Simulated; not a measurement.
## A run on SiNi that went wrong

Intended: SiNi, PBE, plane waves and PAW. The input: Its settings were carried over from an input for a code that works in rydberg.

```yaml
crystal:
  lattice:
    - [3.02662, 0.0, 0.0]
    - [0.0, 3.2735, 0.0]
    - [0.0, 0.0, 4.69776]
  atoms:
    - { symbol: Si, position: [0.5, 0.5, 0.8423] }
    - { symbol: Si, position: [0.0, 0.0, 0.1577] }
    - { symbol: Ni, position: [0.5, 0.5, 0.34422] }
    - { symbol: Ni, position: [0.0, 0.0, 0.65578] }
basis:
  ecutwfc: 50
kpoints:
  mp_grid: { grid: [14, 12, 10] }
hamiltonian:
  xc: pbe
scf:
  occupations: { method: gaussian, width: 0.1 }
  max_iter: 81
output:
  forces: true
  stress: true
  eigenvalues: true
```

Command:

```bash
dft run input.yaml --threads 1 --pin off --max-ram 2560MiB --backend cpu --events-out ev --progress --plain --runs-dir out
```

The program printed (HF is the Harris–Foulkes energy, dr2 the density residual in eV):

```text
Warning: basis.ecutwfc = 50 eV is below the records' recommended 420 eV, and the density's cutoff is lower with it unless basis.ecutrho_ratio is high enough to keep the records' density cutoff: compare with a run at a higher cutoff
Pseudopotential: Si, paw, valence charge 4, recommended cutoff 420 eV (normal)
Pseudopotential: Ni, paw, valence charge 18, recommended cutoff 420 eV (normal)
Crystal: 4 atoms, lattice volume = 46.544 Å³
Basis set: ecut = 50 eV, 37 PW (Γ), exchange–correlation on 16×16×24 points (8 copies of the dense FFT grid, shifted against one another)
Bands: 27, of which v1, the nominal top of the filled ones, is band 22 counted from 1 (21 counted from 0)
Symmetry: 8 space group operations
Space group: Pmmn (ITA 59), of the structure as read, at distance tolerance 3.6e-5 Å
k-points: 336 of 1680
Initial density: superposition of atomic densities, corrected by the library's trained network
SCF iter   1: HF=-11971.596840 eV  Δρ=2.81e0  dr2=2.85e3
SCF iter   2: HF=-9657.358238 eV  Δρ=3.79e-1  dr2=9.00e1
SCF iter   3: HF=-9605.107694 eV  Δρ=1.28e-1  dr2=2.16e1
SCF iter   4: HF=-9597.848570 eV  Δρ=3.26e-2  dr2=1.23e0
   ...
SCF iter   9: HF=-9597.527069 eV  Δρ=1.09e-4  dr2=7.28e-6
SCF iter  10: HF=-9597.527065 eV  Δρ=1.89e-5  dr2=2.06e-7
SCF iter  11: F=-9597.527065 eV  HF=-9597.527065 eV  Δρ=5.82e-6  dr2=2.07e-8
SCF 1 converged in 11 iterations: F = -9597.527065 eV  dr2 = 2.07e-8
SCF converged after 11 iterations
Free energy (F): -9597.527065 eV
E sigma→0 (E₀):  -9597.523333 eV
Entropy (-TS):   -0.007464 eV (-1.866 meV/atom)
Fermi energy:    38.331871 eV
--- Forces (eV/Å), atoms counted from 1 ---
  atom   1  Si     0.00000000     0.00000000    10.33406089
  atom   2  Si    -0.00000000    -0.00000000   -10.33406089
  atom   3  Ni    -0.00000000    -0.00000000   -13.62945345
  atom   4  Ni     0.00000000     0.00000000    13.62945345
--- Stress (GPa, compression-positive) ---
    -7437.870533       0.000000       0.000000
        0.000000   -7358.254178       0.000000
        0.000000       0.000000   -7132.288434
  P = ⅓ Tr σ = -7309.4710 GPa (-73094.710 kbar)
```

Task: What is the cause?
A. No spin polarisation on a magnet
B. A total moment locked at a wrong value
C. A smearing wider than the gap allows
D. A Hubbard U on a species that isn't in the cell
E. A cutoff meant in rydberg typed as eV

Result: E. A bare number is read in eV; 1 Ry is 13.606 eV. The cure is a cutoff in eV, here the recommended one.

Fix (which also takes the iteration limit of the reference run):

```diff
 basis:
-  ecutwfc: 50
+  ecutwfc: 420
 scf:
-  max_iter: 81
```

With the mended input the run converges and gives a pressure of 1.12 GPa, a largest force of 0.125 eV/Å, no gap. The faulty run's energy lay 839 eV per atom higher.

The mended run took 23 s on 1 thread of Arm Neoverse V2, on a shared host, peak memory 0.54 GiB.

This form isn't the usual stable structure of the compound.